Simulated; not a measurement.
# Convergence test, Al$_{3}$GaN$_{4}$

Computed with DFT PBE, scalar-relativistic, plane waves, PAW.

```cif
data_structure
_symmetry_space_group_name_H-M 'P 1'
_symmetry_Int_Tables_number 1
_cell_length_a 4.4014
_cell_length_b 4.4014
_cell_length_c 4.4014
_cell_angle_alpha 90.000
_cell_angle_beta 90.000
_cell_angle_gamma 90.000
_cell_volume 85.27
loop_
_atom_site_label
_atom_site_type_symbol
_atom_site_fract_x
_atom_site_fract_y
_atom_site_fract_z
_atom_site_occupancy
Al1 Al 0.50000 0.50000 0.00000 1
Al2 Al 0.50000 0.00000 0.50000 1
Al3 Al 0.00000 0.50000 0.50000 1
Ga1 Ga 0.00000 0.00000 0.00000 1
N1 N 0.74416 0.74416 0.25584 1
N2 N 0.74416 0.25584 0.74416 1
N3 N 0.25584 0.74416 0.74416 1
N4 N 0.25584 0.25584 0.25584 1
```

| Property | Result |
| --- | --- |
| Γ-centred k-mesh | 6×6×6 |
| occupation rule | Gaussian smearing, 0.02 eV |
| spin treatment | unpolarised |
| valence charge of the PAW sets | Al 3, Ga 13, N 5 |

The atoms stay fixed while the plane-wave cutoff is varied. ΔE is the energy extrapolated to zero smearing, less that of the reference run (850 eV). The cell isn't necessarily relaxed at this level. Pressure is positive in compression and holds a correction for the finite cutoff (Pulay stress).

Times are rough; the reference took 11 s on 2 threads of Intel(R) Xeon(R) Processor @ 2.50GHz (Skylake/Cascade Lake), with other jobs on the host, peak memory 0.49 GiB.

**Question.** One run gave ΔE = 2875 meV/atom and P = 17.15 GPa. Which plane-wave cutoff did it use, of 150, 200, 250, 300, 350, 380, 420, 460, 520, 600, 700?

**Answer.** 200 eV. All runs:

| cutoff (eV) | ΔE (meV/atom) | P (GPa) | largest change of a force component (eV/Å) | gap on mesh (eV) | plane waves at Γ | wall time (s) |
| --- | --- | --- | --- | --- | --- | --- |
| 150 | 9747 | 19.10 | 0.183 | 1.445 | 365 | 2.3 |
| 200 | 2875 | 17.15 | 0.027 | 2.856 | 515 | 2 |
| 250 | 707 | 10.85 | 0.178 | 3.275 | 751 | 2.5 |
| 300 | 151 | 4.93 | 0.006 | 3.457 | 1021 | 2.9 |
| 350 | 34.9 | 4.71 | 0.003 | 3.461 | 1309 | 3.8 |
| 380 | 13.6 | 4.89 | 0.001 | 3.457 | 1365 | 3.9 |
| 420 | 3.06 | 4.99 | 0.000 | 3.457 | 1743 | 5.6 |
| 460 | 0.76 | 4.99 | 0.000 | 3.457 | 1935 | 6.5 |
| 520 | 0.40 | 4.99 | 0.000 | 3.457 | 2301 | 7.2 |
| 600 | 0.21 | 4.98 | 0.000 | 3.457 | 2897 | 6.4 |
| 700 | 0.09 | 4.97 | 0.000 | 3.457 | 3695 | 8.8 |
| 850 | 0.00 | 4.97 | 0.000 | 3.457 | 4801 | 11 |